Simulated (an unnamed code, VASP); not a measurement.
## Ti2C: VASP beside the unnamed code

```
CELL_PARAMETERS angstrom
1.54070 0.88952 4.81377
-1.54070 0.88952 4.81377
0.00000 -1.77905 4.81377
ATOMIC_POSITIONS crystal
Ti 0.75450 0.75450 0.75450
Ti 0.24550 0.24550 0.24550
C 0.50000 0.50000 0.50000
```

The cell comes from a database or a generator and needn't be the stable form of this composition.

Alike in both runs: task relaxation of cell and atoms; functional PBEsol; k mesh 10 × 10 × 10; occupations fermi-dirac, width 0.05 eV; no spin polarisation; Hubbard terms Ti d U = 3 eV.

|  | VASP | unnamed code |
| --- | --- | --- |
| version | VASP 6.6.1 | unnamed code |
| potentials or method | VASP PAW PBE potentials, release 64 (Ti_sv, C) | unnamed-code PAW |
| plane-wave cutoff (eV) | 600 | 420 |
| valence electrons in the cell | 28 | 28 |

```tsv
	VASP	unnamed code	unnamed code less VASP
gap on the k mesh at the Fermi level, each at its own relaxed structure (eV)	none	none	-
relaxed volume (Å³/atom)	13.32	13.13	-0.193
relaxed cell length with the largest relative difference (Å)	5.150	5.143	-0.0065
energy change over the relaxation (meV/atom)	-1	-1	+0.8
```

The programs project onto different local orbitals, so the same U acts differently. A gap of «none» marks a metal or a gap that the smearing closes.

Caveats: U without spin polarisation on a metal has little footing; the U is typed as a test and isn't derived for this compound; the PAW data sets were made with another functional, which shifts forces and pressure a little (VASP); the plane-wave basis is chosen anew once the cell has moved, so the energies of steps on either side of that aren't comparable (unnamed code); the PAW data sets come from PBE, with cores solved anew for the run's functional, which leaves a small shift of forces and pressure (unnamed code).

Run times:

- unnamed code: 15 s of wall time on 2 threads of an Arm Neoverse V2, started by `dft run input.yaml --threads 2 --pin off --max-ram 5632MiB --backend cpu --events-out ev --progress --plain --runs-dir out`.

Each run was timed once on a host shared with other jobs, which can slow it. The unnamed code's time covers its whole relaxation, of 5 steps. The unnamed code was a development build.
